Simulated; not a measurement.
Ce$_{2}$InGe$_{2}$: relaxation

Run with:

```bash
dft run input.yaml --threads 2 --pin off --max-ram 2560MiB --backend cpu --events-out ev --progress --plain --runs-dir out
```

Input:

```yaml
crystal:
  lattice:
    - [7.555901, 0.0, 0.0]
    - [0.0, 7.555901, 0.0]
    - [0.0, 0.0, 4.376888]
  atoms:
    - { symbol: In, position: [0.0, 0.0, 0.0] }
    - { symbol: In, position: [0.5, 0.5, 0.0] }
    - { symbol: Ce, position: [0.17965, 0.67965, 0.5] }
    - { symbol: Ce, position: [0.32035, 0.17965, 0.5] }
    - { symbol: Ce, position: [0.82035, 0.32035, 0.5] }
    - { symbol: Ce, position: [0.67965, 0.82035, 0.5] }
    - { symbol: Ge, position: [0.38192, 0.88192, 0.0] }
    - { symbol: Ge, position: [0.11808, 0.38192, 0.0] }
    - { symbol: Ge, position: [0.61808, 0.11808, 0.0] }
    - { symbol: Ge, position: [0.88192, 0.61808, 0.0] }
kpoints:
  mp_grid: { grid: [3, 3, 6], shift: [0, 0, 0] }
magnetization:
  spin_polarized: false
scf:
  occupations: { method: fermi_dirac }
  lower_state_search: "off"
hamiltonian:
  pseudopotentials: { kind: paw }
  xc: pbe
basis:
  ecutwfc: 420
  fft_grid_basis: typed
relax:
  max_steps: 60
output:
  forces: true
  stress: true
  eigenvalues: true
  bader: true
  populations: true
  elf: true
  write_potential: true
  volumetric_format: npy
  dos:
    e_range: [-12, 8]
    de: 0.05
    projected: { site_lists: { Ce: [Ce], Ge: [Ge], In: [In] } }
  write_density: true
checkpoint:
  read: saved_state
```

Origin of the cell: a database entry, scaled a little.

The smearing width isn't typed, so it takes its default of 0.1 eV.

The saved state is a converged single point of the same cell.

Output (shortened):

```
SCF iter   1: F=—  HF=-54684.809788 eV  Δρ=1.55e-3  dr2=5.87e-3
SCF iter   2: F=—  HF=-54684.810087 eV  Δρ=8.13e-4  dr2=1.70e-3
SCF iter   3: F=—  HF=-54684.810269 eV  Δρ=2.89e-4  dr2=1.29e-4
SCF iter   4: F=—  HF=-54684.810211 eV  Δρ=7.83e-5  dr2=1.49e-5
SCF iter   5: F=—  HF=-54684.809825 eV  Δρ=2.85e-5  dr2=2.26e-6
SCF iter   6: F=—  HF=-54684.809824 eV  Δρ=1.03e-5  dr2=3.04e-7
SCF iter   7: F=-54684.809823 eV  HF=-54684.809824 eV  Δρ=5.28e-6  dr2=8.90e-8
relax step   1: F+E_penalty+E_count = -54684.809823 eV  Δ(F+E_penalty+E_count) = +0.000e0 eV  max|allowed force component| = 1.076e-1 eV/Å  Δτ_max = 0.0000 Å  (7 SCF iters, accepted)
relax step   2: F+E_penalty+E_count = -54684.814348 eV  Δ(F+E_penalty+E_count) = -4.524e-3 eV  max|allowed force component| = 3.266e-2 eV/Å  Δτ_max = 0.0116 Å  (6 SCF iters, dr2 threshold 7.23e-7 eV, accepted)
relax step   3: F+E_penalty+E_count = -54684.814914 eV  Δ(F+E_penalty+E_count) = -5.664e-4 eV  max|allowed force component| = 8.757e-3 eV/Å  Δτ_max = 0.0064 Å  (7 SCF iters, accepted)
SCF 3 converged in 7 iterations: F = -54684.814914 eV  dr2 = 1.71e-8
SCF converged after 7 iterations
Free energy (F): -54684.814914 eV
Harris-Foulkes:  -54684.814914 eV  (|F-HF|=1.50e-8)
Internal energy: -54683.903648 eV  (E = F + TS)
E sigma→0 (E₀):  -54684.359281 eV
Entropy (-TS):   -0.911266 eV (-91.127 meV/atom)
Fermi energy:    12.261868 eV
--- Per-component energies (eV) ---
  E_band       = -480.184408
  E_kinetic    = 2413.201004
  E_local      = -13221.891399  (includes V_loc(G=0)·N_el)
  E_nonlocal   = 2235.436385
  E_hartree    = 5624.978272
  E_xc         = -1628.263552
  E_vxc        = -1451.261743  (∫ρ·V_xc dr)
  E_paw        = -38297.319915  (= ΣΔE_a)
  E_vpaw       = -1705.622103  (= ΣTr[D̂ρ^β])
  E_aug_tail   = 0.001202  (compensation charges beyond the density's cutoff)
  E_ewald      = -11810.045645
  E_smearing   = -0.911266  (= −TS)
  Σ components = -54684.814914   (vs F -54684.814914, Δ=0.00e0)
--- Forces (eV/Å), atoms counted from 1 ---
  atom   1  In     0.000000    -0.000000     0.000000
  atom   2  In     0.000000     0.000000     0.000000
  atom   3  Ce     0.008757     0.008757     0.000000
  atom   4  Ce    -0.008757     0.008757     0.000000
  atom   5  Ce    -0.008757    -0.008757     0.000000
  atom   6  Ce     0.008757    -0.008757     0.000000
  atom   7  Ge    -0.003709    -0.003709     0.000000
  atom   8  Ge     0.003709    -0.003709     0.000000
  atom   9  Ge     0.003709     0.003709     0.000000
  atom  10  Ge    -0.003709     0.003709     0.000000
  max |Σ_I F_I| component: 1.73e-17 eV/Å
--- Stress (GPa, compression-positive) ---
       -0.974543       0.000000       0.000000
        0.000000      -0.974543       0.000000
        0.000000       0.000000      -0.997414
  P = ⅓ Tr σ = -0.9822 GPa (-9.822 kbar)
--- Relaxed structure (3 steps of the walk, 3 accepted, 0 SCFs on fresh bases) ---
  F+E_penalty+E_count = -54684.814914 eV   max|allowed force component| = 8.757e-3 eV/Å
  atoms:
    - { symbol: In, position: [0.0, 0.0, 0.0] }
    - { symbol: In, position: [0.5, 0.5, 0.0] }
    - { symbol: Ce, position: [0.178946, 0.678946, 0.500000] }
    - { symbol: Ce, position: [0.321054, 0.178946, 0.500000] }
    - { symbol: Ce, position: [0.821054, 0.321054, 0.500000] }
    - { symbol: Ce, position: [0.678946, 0.821054, 0.500000] }
    - { symbol: Ge, position: [0.380235, 0.880235, 0.0] }
    - { symbol: Ge, position: [0.119765, 0.380235, 0.0] }
    - { symbol: Ge, position: [0.619765, 0.119765, 0.0] }
    - { symbol: Ge, position: [0.880235, 0.619765, 0.0] }
--- Löwdin populations: 10 sites ---
  site symbol       q [e]
     0     In     13.0882
     1     In     13.0882
     2     Ce     11.7781
     3     Ce     11.7781
     4     Ce     11.7781
     5     Ce     11.7781
     6     Ge     14.1362
     7     Ge     14.1362
     8     Ge     14.1362
     9     Ge     14.1362
  spilling = 0.001280 (of n_electrons = 130.000000)
--- Bader charges: 10 sites ---
  site symbol  charge [e]  shift [e]
     0     In     -0.3266     0.0000
     1     In     -0.3266     0.0000
     2     Ce      1.2237     0.0000
     3     Ce      1.2237     0.0000
     4     Ce      1.2237     0.0000
     5     Ce      1.2237     0.0000
     6     Ge     -1.0603     0.0000
     7     Ge     -1.0604     0.0000
     8     Ge     -1.0604     0.0000
     9     Ge     -1.0604     0.0000
  estimated error of the sums over rays = 6.6e-4 e
```

Before:

Space group P4/mbm (No. 127); the run's cell has a = 7.556 Å, b = 7.556 Å, c = 4.377 Å, α = 90.00°, β = 90.00°, γ = 90.00°. Shortest distances: Ge–Ge 2.52 Å, Ge–In 3.02 Å, Ce–Ge 3.08 Å, Ce–In 3.53 Å.

After:

Space group P4/mbm (No. 127); the run's cell has a = 7.556 Å, b = 7.556 Å, c = 4.377 Å, α = 90.00°, β = 90.00°, γ = 90.00°. Shortest distances: Ge–Ge 2.56 Å, Ge–In 3.01 Å, Ce–Ge 3.07 Å, Ce–In 3.54 Å.

```
Free energy lowered by  : 0.5 meV/atom
Final pressure          : -0.98 GPa
Relaxation steps listed : 3
Gap on the mesh         : none (metal)
```

Caveats: f shells without a U or exact exchange are poorly placed; no spin polarisation, so a magnetic state may lie lower; no spin-orbit coupling, though heavy elements are present; the SCF threshold is looser than advised for a stress; the relaxation held the start's symmetry, so the end may be a saddle point.

It ran for 110 s on 2 threads of Arm Neoverse N1, with other jobs on the host, peak memory 0.81 GiB, from a saved density.
